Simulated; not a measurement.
All numbers below come from an electronic-structure code, DFT PBEsol, scalar-relativistic, plane waves, PAW. All cells share a 420 eV cutoff and Γ-centred k meshes spaced at most 0.3 Å⁻¹ (0.19 for metals, 2π included).

These are static lattice energies at zero pressure. The comparison covers the computed candidates alone. For metals, differences of a few meV/atom aren't resolved. No run is spin-polarised.

14 distinct structures were compared, and only named types are asked about.

(1) Which is lower for Ca, the beta-tungsten (A15) or the dhcp structure, and by how much?

(2) Which is lower for Ca, the dhcp or the simple hexagonal structure, and by how much?

(3) Which is lower for Ca, the bcc or the beta-tin structure, and by how much?

Answers

(1) The dhcp structure, by 36 meV/atom. It takes 40.6 Å³/atom against 40.8.

(2) The dhcp structure, by 227 meV/atom. It takes 40.6 Å³/atom against 40.8.

(3) The bcc structure, by 244 meV/atom. It takes 40.3 Å³/atom against 41.1.

Time and hardware: 31 of the runs behind this (PBEsol cell relaxation) took 3.3 s to 12 min of wall time each (median 24 s), on 1 to 4 threads of various AMD EPYC, Arm Neoverse and Intel Xeon processors (where recorded). Some hosts were shared, so the times are rough. The program was a development build.
